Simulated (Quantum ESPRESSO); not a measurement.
# LaAs (Fm-3m) in Quantum ESPRESSO: reference runs

Aim: a first look at LaAs with PBE, on the cell as given and on a disturbed one.

Everything below comes from runs of Quantum ESPRESSO 7.5. Logs are shortened: lines on timing, memory, paths and dates and some standing lists are left out, and cuts for length are marked.

## Step 1: The crystal as given

The structure is cubic, space group Fm-3m (No. 225). The conventional cell has a = 6.151 Å, b = 6.151 Å, c = 6.151 Å, α = 90.00°, β = 90.00°, γ = 90.00°. La (site symmetry m-3m) is surrounded by 6 As at 3.08 Å. As (site symmetry m-3m) has 6 La at 3.08 Å as nearest neighbours.

## Step 2: Single point, PBE

The input, pw.in:

```
&CONTROL
  calculation = 'scf'
  prefix = 'pwscf'
  outdir = './tmp'
  pseudo_dir = './pseudo'
  tprnfor = .true.
  tstress = .true.
  disk_io = 'low'
/
&SYSTEM
  ibrav = 0
  nat = 2
  ntyp = 2
  ecutwfc = 55
  ecutrho = 440
  nbnd = 14
  occupations = 'smearing'
  smearing = 'fd'
  degauss = 0.00367493
/
&ELECTRONS
  conv_thr = 4d-10
  electron_maxstep = 120
  mixing_beta = 0.5
/
ATOMIC_SPECIES
La   138.9055 La.paw.z_11.atompaw.wentzcovitch.v1.2.upf
As    74.9216 As.pbe-n-rrkjus_psl.0.2.UPF
CELL_PARAMETERS angstrom
   0.0000000000    3.0755000000    3.0755000000
   3.0755000000    0.0000000000    3.0755000000
   3.0755000000    3.0755000000    0.0000000000
ATOMIC_POSITIONS crystal
La     0.5000000000    0.5000000000    0.5000000000
As     0.0000000000    0.0000000000    0.0000000000
K_POINTS automatic
8 8 8 0 0 0
```

The input, pp_density.in:

```
&INPUTPP
  prefix = 'pwscf'
  outdir = './tmp'
  filplot = 'density.dat'
  plot_num = 0
/
&PLOT
  nfile = 1
  filepp(1) = 'density.dat'
  iflag = 3
  output_format = 6
  fileout = 'density.cube'
/
```

The input, pp_potential.in:

```
&INPUTPP
  prefix = 'pwscf'
  outdir = './tmp'
  filplot = 'potential.dat'
  plot_num = 11
/
&PLOT
  nfile = 1
  filepp(1) = 'potential.dat'
  iflag = 3
  output_format = 6
  fileout = 'potential.cube'
/
```

Potentials or basis: SSSP 1.3 efficiency PBE.

Command:

```
$ OMP_NUM_THREADS=1 pw.x -in pw.in > pw.out
$ OMP_NUM_THREADS=1 pp.x -in pp_density.in > pp_density.out
$ OMP_NUM_THREADS=1 pp.x -in pp_potential.in > pp_potential.out
```

pw.out:

```text
This program is part of the open-source Quantum ESPRESSO suite
     for quantum simulation of materials; please cite
         "P. Giannozzi et al., J. Phys.:Condens. Matter 21 395502 (2009);
         "P. Giannozzi et al., J. Phys.:Condens. Matter 29 465901 (2017);
         "P. Giannozzi et al., J. Chem. Phys. 152 154105 (2020);
     in publications or presentations arising from this work. More details at

     file La.paw.z_11.atompaw.wentzcovitch.v1.2.upf: wavefunction(s)  6S 0P 5D 0D 4F 0F renormalized
     Message from routine setup:
     using ibrav=0 with symmetry is DISCOURAGED, use correct ibrav instead

     G-vector sticks info
     --------------------
     sticks:   dense  smooth     PW     G-vecs:    dense   smooth      PW
     Sum        2053    1027    313                61239    21595    3527

     Using Slab Decomposition

     bravais-lattice index     =            0
     lattice parameter (alat)  =       8.2192  a.u.
     unit-cell volume          =     392.6212 (a.u.)^3
     number of atoms/cell      =            2
     number of atomic types    =            2
     number of electrons       =        16.00
     number of Kohn-Sham states=           14
     kinetic-energy cutoff     =      55.0000  Ry
     charge density cutoff     =     440.0000  Ry
     scf convergence threshold =      4.0E-10
     mixing beta               =       0.5000
     number of iterations used =            8  plain     mixing
     Exchange-correlation= PBE
                           (   1   4   3   4   0   0   0)

     celldm(1)=   8.219201  celldm(2)=   0.000000  celldm(3)=   0.000000
     celldm(4)=   0.000000  celldm(5)=   0.000000  celldm(6)=   0.000000

     crystal axes: (cart. coord. in units of alat)
               a(1) = (   0.000000   0.707107   0.707107 )
               a(2) = (   0.707107   0.000000   0.707107 )
               a(3) = (   0.707107   0.707107   0.000000 )

     reciprocal axes: (cart. coord. in units 2 pi/alat)
               b(1) = ( -0.707107  0.707107  0.707107 )
               b(2) = (  0.707107 -0.707107  0.707107 )
               b(3) = (  0.707107  0.707107 -0.707107 )

     PseudoPot. # 1 for La read from file:
     La.paw.z_11.atompaw.wentzcovitch.v1.2.upf
     Pseudo is Projector augmented-wave + core cor, Zval = 11.0
     Generated using ATOMPAW code
     Shape of augmentation charge: BESSEL
     Using radial grid of 1101 points,  8 beta functions with:
                l(1) =   0
                l(2) =   0
                l(3) =   1
                l(4) =   1
                l(5) =   2
                l(6) =   2
                l(7) =   3
                l(8) =   3
     Q(r) pseudized with 0 coefficients

     PseudoPot. # 2 for As read from file:
     As.pbe-n-rrkjus_psl.0.2.UPF
     Pseudo is Ultrasoft + core correction, Zval =  5.0
     Generated using "atomic" code by A. Dal Corso  v.5.0.99 svn rev. 10869
     Using radial grid of 1209 points,  4 beta functions with:
                l(1) =   0
                l(2) =   0
                l(3) =   1
                l(4) =   1
     Q(r) pseudized with 0 coefficients

     atomic species   valence    mass     pseudopotential
     La               11.00   138.90550     La( 1.00)
     As                5.00    74.92160     As( 1.00)

     48 Sym. Ops., with inversion, found

   Cartesian axes

     site n.     atom                  positions (alat units)
         1        La     tau(   1) = (   0.7071068   0.7071068   0.7071068  )
         2        As     tau(   2) = (   0.0000000   0.0000000   0.0000000  )

     number of k points=    29  Fermi-Dirac smearing, width (Ry)=  0.0037
                       cart. coord. in units 2pi/alat
        k(    1) = (   0.0000000   0.0000000   0.0000000), wk =   0.0039062
        k(    2) = (   0.0883883   0.0883883  -0.0883883), wk =   0.0312500
        k(    3) = (   0.1767767   0.1767767  -0.1767767), wk =   0.0312500
        k(    4) = (   0.2651650   0.2651650  -0.2651650), wk =   0.0312500
        k(    5) = (  -0.3535534  -0.3535534   0.3535534), wk =   0.0156250
        k(    6) = (   0.1767767   0.0000000   0.0000000), wk =   0.0234375
[... 21 lines left out ...]
        k(   28) = (  -0.7071068   0.1767767  -0.0000000), wk =   0.0468750
        k(   29) = (  -0.7071068   0.3535534   0.0000000), wk =   0.0234375

     Dense  grid:    61239 G-vectors     FFT dimensions: (  60,  60,  60)

     Smooth grid:    21595 G-vectors     FFT dimensions: (  40,  40,  40)

     Initial potential from superposition of free atoms

     starting charge      15.9912, renormalised to      16.0000

     negative rho (up, down):  5.624E-05 0.000E+00
     Starting wfcs are   36 randomized atomic wfcs

     Self-consistent Calculation

     iteration #  1     ecut=    55.00 Ry     beta= 0.50
     Davidson diagonalization with overlap
     ethr =  1.00E-02,  avg # of iterations =  1.9

     Threshold (ethr) on eigenvalues was too large:
     Diagonalizing with lowered threshold

     Davidson diagonalization with overlap
     ethr =  4.41E-04,  avg # of iterations =  2.3

     negative rho (up, down):  1.484E-04 0.000E+00

     total energy              =    -476.63953299 Ry
     estimated scf accuracy    <       0.06721351 Ry

     iteration #  2     ecut=    55.00 Ry     beta= 0.50
     Davidson diagonalization with overlap
     ethr =  4.20E-04,  avg # of iterations =  3.0
[... 123 lines left out ...]
     iteration # 16     ecut=    55.00 Ry     beta= 0.50
     Davidson diagonalization with overlap
     ethr =  3.48E-12,  avg # of iterations =  1.6

     negative rho (up, down):  2.107E-04 0.000E+00

     End of self-consistent calculation

          k = 0.0000 0.0000 0.0000 (  2733 PWs)   bands (ev):

   -23.1725  -6.7276  -6.7276  -6.7276  -0.9820   9.0053   9.0053   9.0053
    10.5336  10.5336  10.5336  11.3169  11.4043  11.4043

          k = 0.0884 0.0884-0.0884 (  2704 PWs)   bands (ev):

   -23.1670  -6.8262  -6.7331  -6.7331  -0.7955   8.2455   8.5557   8.5557
    10.5426  10.7321  10.7321  11.4986  11.5707  11.5708
[... 83 lines left out ...]
   -23.1245  -7.1244  -6.9237  -6.8735  -0.4840   7.5257   8.0252   8.4149
     9.4031  11.5500  11.5812  11.6518  11.6613  11.7551

          k = 0.0000-0.5303 0.5303 (  2702 PWs)   bands (ev):

   -23.1236  -7.0716  -7.0429  -6.8463  -0.2870   7.1652   7.7045   7.9121
    10.1709  11.5017  11.5023  11.6413  11.6795  11.7598

          k =-0.7071 0.0000 0.0000 (  2698 PWs)   bands (ev):

   -23.1228  -7.1413  -6.8917  -6.8917  -0.6170   7.7672   8.7071   8.7071
     8.7415  11.5661  11.6020  11.6670  11.6670  11.7573

          k = 0.3536 0.1768 0.0000 (  2704 PWs)   bands (ev):

   -23.1438  -7.0759  -6.8411  -6.7715  -0.2508   6.6455   7.7875   8.1494
    10.2103  11.3893  11.4844  11.5641  11.6771  11.7176

          k =-0.2652-0.4419 0.6187 (  2704 PWs)   bands (ev):
[... 16 lines left out ...]
   -23.1244  -7.1076  -6.9765  -6.8736  -0.2373   7.0365   7.6587   7.8091
    10.4912  11.3372  11.5846  11.6316  11.6857  11.7589

          k = 0.0000-0.3536 0.5303 (  2703 PWs)   bands (ev):

   -23.1261  -7.1195  -6.9884  -6.8383  -0.1235   6.6980   7.5560   7.7381
    11.0278  11.1194  11.5483  11.6158  11.6973  11.7616

          k =-0.7071 0.1768-0.0000 (  2708 PWs)   bands (ev):

   -23.1227  -7.1057  -6.9292  -6.9185  -0.4474   7.7307   7.8351   8.0225
     9.8337  11.4841  11.5979  11.6550  11.6723  11.7563

          k =-0.7071 0.3536 0.0000 (  2720 PWs)   bands (ev):

   -23.1226  -7.0184  -7.0184  -6.9447  -0.2659   7.1512   7.7413   7.7413
    10.9772  10.9772  11.6257  11.6258  11.6908  11.7944

     the Fermi energy is     8.8758 ev

!    total energy              =    -476.65827403 Ry
     estimated scf accuracy    <          2.8E-10 Ry
     smearing contrib. (-TS)   =      -0.00016796 Ry
     internal energy E=F+TS    =    -476.65810607 Ry

     The total energy is F=E-TS. E is the sum of the following terms:
     one-electron contribution =      -1.59709333 Ry
     hartree contribution      =       8.88352089 Ry
     xc contribution           =     -22.43671433 Ry
     ewald contribution        =     -67.90093636 Ry
     one-center paw contrib.   =    -393.60688294 Ry

     convergence has been achieved in  16 iterations

     negative rho (up, down):  2.107E-04 0.000E+00

     Forces acting on atoms (cartesian axes, Ry/au):

     atom    1 type  1   force =    -0.00000000   -0.00000000    0.00000000
     atom    2 type  2   force =     0.00000000   -0.00000000    0.00000000

     Total force =     0.000000     Total SCF correction =     0.000000

     Computing stress (Cartesian axis) and pressure

     negative rho (up, down):  2.107E-04 0.000E+00
          total   stress  (Ry/bohr**3)                   (kbar)     P=       15.71
   0.00010679   0.00000000   0.00000000           15.71        0.00        0.00
   0.00000000   0.00010679  -0.00000000            0.00       15.71       -0.00
  -0.00000000  -0.00000000   0.00010679           -0.00       -0.00       15.71

=------------------------------------------------------------------------------=
   JOB DONE.
=------------------------------------------------------------------------------=
```

pp_density.out:

```text
This program is part of the open-source Quantum ESPRESSO suite
     for quantum simulation of materials; please cite
         "P. Giannozzi et al., J. Phys.:Condens. Matter 21 395502 (2009);
         "P. Giannozzi et al., J. Phys.:Condens. Matter 29 465901 (2017);
         "P. Giannozzi et al., J. Chem. Phys. 152 154105 (2020);
     in publications or presentations arising from this work. More details at

     file La.paw.z_11.atompaw.wentzcovitch.v1.2.upf: wavefunction(s)  6S 0P 5D 0D 4F 0F renormalized

     IMPORTANT: XC functional enforced from input :
     Exchange-correlation= PBE
                           (   1   4   3   4   0   0   0)
     Any further DFT definition will be discarded
     Please, verify this is what you really want

     G-vector sticks info
     --------------------
     sticks:   dense  smooth     PW     G-vecs:    dense   smooth      PW
     Sum        2053    1027    313                61239    21595    3527

     Using Slab Decomposition

     negative rho (up, down):  2.107E-04 0.000E+00

     Calling punch_plot, plot_num =   0
     Writing data to file  density.dat
     Reading data from file  density.dat

     Writing data to be plotted to file density.cube
     Plot Type: 3D                     Output format: Gaussian cube

=------------------------------------------------------------------------------=
   JOB DONE.
=------------------------------------------------------------------------------=
```

Run time: 1.9 min. Hardware: 1 thread of Arm Neoverse V1, shared host; peak memory 0.63 GiB.

What came out:

| Item | Value |
| --- | --- |
| Free energy | -6485.2662 eV |
| Pressure | 1.6 GPa |
| Band gap on the k mesh | none (metal or under the smearing width) |

Spin-orbit coupling is left out, which matters for the levels of La.

## Step 3: Single point, PBE (atoms moved at random, drawn with an rms of 0.05 Å)

pw.in: that of step 2 with these lines changed.

```diff
@@ -7,3 +7,3 @@
   tstress = .true.
-  disk_io = 'low'
+  disk_io = 'nowf'
 /
@@ -33,4 +33,4 @@
 ATOMIC_POSITIONS crystal
-La     0.5000000000    0.5000000000    0.5000000000
-As     0.0000000000    0.0000000000    0.0000000000
+La     0.4913660000    0.4936340000    0.5085850000
+As     0.0082380000   -0.0048060000    0.0075660000
 K_POINTS automatic
```

Potentials or basis: SSSP 1.3 efficiency PBE.

Command:

```
$ OMP_NUM_THREADS=1 pw.x -in pw.in > pw.out
```

pw.out:

```text
This program is part of the open-source Quantum ESPRESSO suite
     for quantum simulation of materials; please cite
         "P. Giannozzi et al., J. Phys.:Condens. Matter 21 395502 (2009);
         "P. Giannozzi et al., J. Phys.:Condens. Matter 29 465901 (2017);
         "P. Giannozzi et al., J. Chem. Phys. 152 154105 (2020);
     in publications or presentations arising from this work. More details at

     file La.paw.z_11.atompaw.wentzcovitch.v1.2.upf: wavefunction(s)  6S 0P 5D 0D 4F 0F renormalized

     G-vector sticks info
     --------------------
     sticks:   dense  smooth     PW     G-vecs:    dense   smooth      PW
     Sum        2053    1027    313                61239    21595    3527

     Using Slab Decomposition

     bravais-lattice index     =            0
     lattice parameter (alat)  =       8.2192  a.u.
     unit-cell volume          =     392.6212 (a.u.)^3
     number of atoms/cell      =            2
     number of atomic types    =            2
     number of electrons       =        16.00
     number of Kohn-Sham states=           14
     kinetic-energy cutoff     =      55.0000  Ry
[... 383 lines left out ...]

     Number of k-points >= 100: set verbosity='high' to print the bands.

     the Fermi energy is     8.9276 ev

!    total energy              =    -476.65769912 Ry
     estimated scf accuracy    <          2.4E-10 Ry
     smearing contrib. (-TS)   =      -0.00012586 Ry
     internal energy E=F+TS    =    -476.65757326 Ry

     The total energy is F=E-TS. E is the sum of the following terms:
     one-electron contribution =      -1.61794361 Ry
     hartree contribution      =       8.89484153 Ry
     xc contribution           =     -22.43821376 Ry
     ewald contribution        =     -67.88922069 Ry
     one-center paw contrib.   =    -393.60703672 Ry

     convergence has been achieved in  14 iterations

     negative rho (up, down):  1.842E-04 0.000E+00

     Forces acting on atoms (cartesian axes, Ry/au):

     atom    1 type  1   force =     0.00018269    0.00543190    0.00633427
     atom    2 type  2   force =    -0.00018269   -0.00543190   -0.00633427

     Total force =     0.011804     Total SCF correction =     0.000001

     Computing stress (Cartesian axis) and pressure

     negative rho (up, down):  1.842E-04 0.000E+00
          total   stress  (Ry/bohr**3)                   (kbar)     P=       16.48
   0.00010177  -0.00000016  -0.00000018           14.97       -0.02       -0.03
  -0.00000016   0.00011490  -0.00000519           -0.02       16.90       -0.76
  -0.00000018  -0.00000519   0.00011945           -0.03       -0.76       17.57

=------------------------------------------------------------------------------=
   JOB DONE.
=------------------------------------------------------------------------------=
```

It took 6.5 min on 1 thread of Arm Neoverse V1, shared host; peak memory 0.76 GiB.

Results:

- Free energy: -6485.2584 eV
- Pressure: 1.6 GPa
- Largest force: 0.215 eV/Å
- Band gap on the k mesh: none (metal or under the smearing width)

Forces in eV/Å, atoms in the order of the input:
```
La   0.005  0.140  0.163
As  -0.005 -0.140 -0.163
```

Levels at points of the mesh, in eV from the Fermi level:
| k point | band 6 | band 7 | band 8 | band 9 | band 10 | band 11 |
| --- | --- | --- | --- | --- | --- | --- |
| (0.00, 0.00, 0.00) | 0.05 | 0.05 | 0.06 | 1.60 | 1.63 | 1.63 |
| (0.00, 0.00, -0.50) | -3.21 | -1.74 | -1.74 | 2.26 | 2.53 | 2.53 |
| (0.00, -0.50, -0.50) | -1.16 | -0.44 | -0.22 | 0.03 | 2.64 | 2.68 |
| (0.50, 0.50, 0.50) | -3.21 | -1.75 | -1.75 | 2.26 | 2.53 | 2.53 |
| (-0.50, 0.00, 0.00) | -3.21 | -1.75 | -1.75 | 2.26 | 2.53 | 2.53 |
| (0.00, -0.50, 0.00) | -3.21 | -1.74 | -1.74 | 2.26 | 2.53 | 2.53 |
| (-0.50, 0.00, -0.50) | -1.16 | -0.38 | -0.22 | -0.02 | 2.64 | 2.68 |
| (-0.50, -0.50, 0.00) | -1.16 | -0.36 | -0.22 | -0.05 | 2.64 | 2.67 |

Spin-orbit coupling is left out, which matters for the levels of La.
